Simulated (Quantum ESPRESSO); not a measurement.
Set up this calculation in Quantum ESPRESSO 7.5, as the native input.

- Task: work function
- Functional: PBE
- Potentials or basis: PseudoDojo 0.4.1 SR PBE standard
- Cutoff: 1197 eV
- Density cutoff: 4789 eV
- k mesh: 9 × 9 × 1
- Occupations: fermi-dirac, width 0.05 eV
- Spin: no spin polarisation
- Boundary across the vacuum: dipole
- Tefield: yes
- Dipfield: yes
- Emaxpos: 0.9811
- Eopreg: 0.0378
- Eamp: 0
- Mixing mode: local-TF
- Mixing beta: 0.3
- Most SCF iterations: 150
- SCF threshold: 7e-09 Ry

Nb3Rh4, a slab with vacuum:

```xyz
7
Lattice="2.8420 0.0000 0.0000 0.0000 2.8420 0.0000 0.0000 0.0000 26.4270" Properties=species:S:1:pos:R:3 pbc="T T T"
Rh    1.4210    1.4210    7.5000
Nb    0.0000    0.0000    9.4045
Rh    1.4210    1.4210   11.3090
Nb    0.0000    0.0000   13.2135
Rh    1.4210    1.4210   15.1180
Nb    0.0000    0.0000   17.0225
Rh    1.4210    1.4210   18.9270
```

The input as run:

pw.in

```
&CONTROL
  calculation = 'scf'
  prefix = 'pwscf'
  outdir = './tmp'
  pseudo_dir = './pseudo'
  tprnfor = .true.
  disk_io = 'low'
  tefield = .true.
  dipfield = .true.
/
&SYSTEM
  ibrav = 0
  celldm(1) = 8
  nat = 7
  ntyp = 2
  ecutwfc = 88
  nbnd = 69
  occupations = 'smearing'
  smearing = 'fd'
  degauss = 0.00367493
  edir = 3
  emaxpos = 0.9811
  eopreg = 0.0378
  eamp = 0
/
&ELECTRONS
  conv_thr = 7d-09
  electron_maxstep = 150
  mixing_beta = 0.3
  mixing_mode = 'local-TF'
/
ATOMIC_SPECIES
Rh   102.9055 Rh.upf
Nb    92.9064 Nb.upf
CELL_PARAMETERS alat
  0.6713252057733   0.0000000000000   0.0000000000000
  0.0000000000000   0.6713252057733   0.0000000000000
  0.0000000000000   0.0000000000000   6.2424740369357
ATOMIC_POSITIONS crystal
Rh     0.5000000000    0.5000000000    0.2838006584
Nb     0.0000000000    0.0000000000    0.3558671056
Rh     0.5000000000    0.5000000000    0.4279335528
Nb     0.0000000000    0.0000000000    0.5000000000
Rh     0.5000000000    0.5000000000    0.5720664472
Nb     0.0000000000    0.0000000000    0.6441328944
Rh     0.5000000000    0.5000000000    0.7161993416
K_POINTS automatic
9 9 1 0 0 0
```

pp_density.in

```
&INPUTPP
  prefix = 'pwscf'
  outdir = './tmp'
  filplot = 'density.dat'
  plot_num = 0
/
&PLOT
  nfile = 1
  filepp(1) = 'density.dat'
  iflag = 3
  output_format = 6
  fileout = 'density.cube'
/
```

pp_potential.in

```
&INPUTPP
  prefix = 'pwscf'
  outdir = './tmp'
  filplot = 'potential.dat'
  plot_num = 11
/
&PLOT
  nfile = 1
  filepp(1) = 'potential.dat'
  iflag = 3
  output_format = 6
  fileout = 'potential.cube'
/
```

pp_elf.in

```
&INPUTPP
  prefix = 'pwscf'
  outdir = './tmp'
  filplot = 'elf.dat'
  plot_num = 8
/
&PLOT
  nfile = 1
  filepp(1) = 'elf.dat'
  iflag = 3
  output_format = 6
  fileout = 'elf.cube'
/
```

Potentials or basis: PseudoDojo 0.4.1 SR PBE standard.

Command:

```sh
$ OMP_NUM_THREADS=1 mpirun -n 2 pw.x -nk 2 -in pw.in > pw.out
$ OMP_NUM_THREADS=1 mpirun -n 1 pp.x -in pp_density.in > pp_density.out
$ OMP_NUM_THREADS=1 mpirun -n 1 pp.x -in pp_potential.in > pp_potential.out
$ OMP_NUM_THREADS=1 mpirun -n 1 pp.x -in pp_elf.in > pp_elf.out
```

It gave:

```
Largest force                   : 1.076 eV/Å
Band gap on the k mesh          : none (metal or under the smearing width)
Dipole across the slab          : 0.00 D
Work function of the upper face : 4.41 eV
Work function of the lower face : 4.42 eV
```

Wall time 15 min on 2 MPI ranks on Arm Neoverse V2, on a shared host, peak memory 1.4 GiB a rank.
